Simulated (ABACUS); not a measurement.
Crystal: Cu.

```
Cu
1.0
     2.53410    0.00000    0.00000
    -1.26705    2.19459    0.00000
     0.00000    0.00000    4.11257
Cu
2
Direct
  0.66667 0.33333 0.75000
  0.33333 0.66667 0.25000
```

This isn't the form of Cu at room conditions, which is fcc.

```yaml
Program: ABACUS 3.10.1
Task: single point
Functional: PBE
Potentials_or_basis: PseudoDojo NC SR 0.4.1 PBE standard
Cutoff: 1252 eV
Density_cutoff: 5007 eV
Basis: plane waves
k_mesh: 12 × 12 × 7
Occupations: fermi-dirac, width 0.05 eV
Spin: no spin polarisation
```

On this cell: largest force under 0.003 eV/Å; band gap on the k mesh none (metal or under the smearing width).

The same run follows on a disturbed copy (atoms moved at random, drawn with an rms of 0.05 Å):

```
CELL_PARAMETERS angstrom
2.53410 0.00000 0.00000
-1.26705 2.19459 0.00000
0.00000 0.00000 4.11257
ATOMIC_POSITIONS crystal
Cu 0.66971 0.35034 0.74393
Cu 0.35459 0.66690 0.24866
```

What changes?

The energy (extrapolated to zero smearing) moves by +3.5 meV/atom; largest force 0.227 eV/Å; band gap on the k mesh none (metal or under the smearing width).

Forces on the atoms (eV/Å):
```
Cu   0.128 -0.071  0.173
Cu  -0.128  0.071 -0.173
```

Timing: of two timed runs behind this (PBE single point; inputs of 2 atoms), the shorter needed 28 s of wall time and the longer 2.6 min, on 4 MPI ranks of Intel Xeon Platinum 8375C (Ice Lake). Launch command: `OMP_NUM_THREADS=1 mpirun -np 4 abacus > log`. The hosts were shared with other jobs, which can slow a run.
